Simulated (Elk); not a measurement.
# LuN: Fourier components of the all-electron density

```xyz
2
Lattice="0.0000 2.3620 2.3620 2.3620 0.0000 2.3620 2.3620 2.3620 0.0000" Properties=species:S:1:pos:R:3 pbc="T T T"
Lu    0.0000    0.0000    0.0000
N     2.3620    2.3620    2.3620
```

Atoms are numbered in the order listed.

The cell is the one relaxed in the Materials Project (mp-1102), not relaxed further here; entries there can be hypothetical.

No spin–orbit coupling, which matters for the heavy atoms here.

Theory: DFT, PBE, all-electron APW+lo, Dirac cores, scalar-relativistic bands in Elk 11.2.3 with local patches.

Settings: a Γ-centred 12×12×12 k mesh, Fermi–Dirac smearing of 0.0544 eV, R·Kmax = 8 on the mean sphere radius, lmax = 10, no spin polarisation; no run of a second program bears this one out, and levels, gaps and moments can depend on Elk's basis and start.

|F| is in electrons for the cell listed above (2 atoms), for atoms at rest (no thermal factor, no anomalous dispersion); h k l refer to that cell's reciprocal vectors, one member of each set of equal d and |F|.

List the first reflections with d and |F|.


| h k l | count | d (Å) | sin θ/λ (1/Å) | F modulus (e) |
| --- | --- | --- | --- | --- |
| 1 0 0 | 8 | 2.7274 | 0.183 | 55.97 |
| 1 0 1 | 6 | 2.3620 | 0.212 | 63.86 |
| 1 0 -1 | 12 | 1.6702 | 0.299 | 56.44 |
| 2 1 2 | 24 | 1.4243 | 0.351 | 47.13 |
| 0 2 0 | 8 | 1.3637 | 0.367 | 51.38 |
| 2 0 2 | 6 | 1.1810 | 0.423 | 47.69 |
| 0 2 -1 | 24 | 1.0837 | 0.461 | 41.22 |
| 2 -1 1 | 24 | 1.0563 | 0.473 | 44.68 |
| 3 2 3 | 24 | 0.9643 | 0.519 | 42.24 |
| 3 0 0 | 8 | 0.9091 | 0.550 | 37.07 |
| 1 -2 -2 | 24 | 0.9091 | 0.550 | 37.08 |
| 4 2 2 | 12 | 0.8351 | 0.599 | 38.41 |
| 1 2 -2 | 48 | 0.7985 | 0.626 | 33.91 |
| 3 3 4 | 24 | 0.7873 | 0.635 | 36.85 |
| 3 0 3 | 6 | 0.7873 | 0.635 | 36.87 |
| 1 3 4 | 24 | 0.7469 | 0.669 | 35.47 |
| 0 4 1 | 24 | 0.7204 | 0.694 | 31.37 |
| 4 2 4 | 24 | 0.7122 | 0.702 | 34.21 |
| 0 0 4 | 8 | 0.6818 | 0.733 | 33.05 |
| 4 0 3 | 24 | 0.6615 | 0.756 | 29.29 |
| 0 3 -2 | 24 | 0.6615 | 0.756 | 29.28 |
| 3 -2 1 | 24 | 0.6551 | 0.763 | 32.02 |
| 2 5 1 | 48 | 0.6313 | 0.792 | 31.05 |
| 1 1 5 | 24 | 0.6150 | 0.813 | 27.51 |
| 4 2 -1 | 48 | 0.6150 | 0.813 | 27.52 |
| 4 0 4 | 6 | 0.5905 | 0.847 | 29.35 |
| 0 2 5 | 24 | 0.5771 | 0.866 | 26.00 |
| 1 5 0 | 24 | 0.5729 | 0.873 | 28.57 |
| 1 4 5 | 24 | 0.5729 | 0.873 | 28.58 |

What is F(000)?

The number of electrons in the cell, 78.

Run time: the Elk run behind this (2 atoms in its input) took 93 s of wall time on one thread (processor not recorded).
